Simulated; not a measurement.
**SnP3 from LDA upwards**

The starting cell is an entry of the Crystallography Open Database (1972):

```
CELL_PARAMETERS angstrom
3.68925 2.12999 3.50417
-3.68925 2.12999 3.50417
0.00000 -4.25998 3.50417
ATOMIC_POSITIONS crystal
Sn 0.25760 0.25760 0.25760
Sn 0.74240 0.74240 0.74240
P 0.79670 0.25500 0.79670
P 0.79670 0.79670 0.25500
P 0.25500 0.79670 0.79670
P 0.20330 0.74500 0.20330
P 0.74500 0.20330 0.20330
P 0.20330 0.20330 0.74500
```

Atoms and cell were relaxed at zero pressure with plane-wave PAW DFT (one set of PAW datasets, made under PBE, for all functionals; 420 eV, r2SCAN 500 eV; 6×6×6 Γ-centred mesh, fermi-dirac occupations of width 0.100 eV; no spin polarisation, no spin-orbit coupling, no dispersion correction), keeping the symmetry (R-3m, No. 166).

Task: What cells and energies do LDA, PBEsol, PBE, r2SCAN give?

Result: The relaxed conventional cells:

```tsv
functional	a (Å)	c (Å)	volume (Å³/atom)	formation energy (eV/atom)
LDA	7.337	10.164	19.74	-0.056
PBEsol	7.380	10.288	20.22	-0.056
PBE	7.454	10.789	21.63	-0.041
r2SCAN	7.400	10.767	21.27	-0.027
the entry	7.378	10.513	20.65	–
```

LDA gives the smallest volume and PBE the largest, 9.6 % more, the usual order, since LDA overbinds and PBE's gradient terms loosen the lattice. Against the entry's volume: LDA -4.4 %, PBEsol -2.1 %, PBE +4.7 %, r2SCAN +3.0 %; PBEsol comes nearest. The axis c stretches most from LDA to PBE (6.2 %), so it is the softest direction. The formation energies span 0.03 eV an atom.

Caveats: each relaxation keeps the start's symmetry, so a distorted cell may lie lower; computed cells are at 0 K with fixed nuclei, while the entry holds thermal expansion, often some tenths of a per cent in volume and more in soft crystals; formation energies are at zero smearing against the elements' usual phases under the same functional, gases as free molecules, uncorrected.

Run times: 5 timed runs behind this (inputs of 8 atoms) needed 12 to 35 s of wall time each (median 16 s), on 2 threads of AMD EPYC 9R45 (Zen 5). Launch command: `dft run input.yaml --threads 2 --pin off --max-ram 5632MiB --backend cpu --events-out ev --progress --plain --runs-dir out`. The hosts were shared, so the times are rough. The program was a development build.
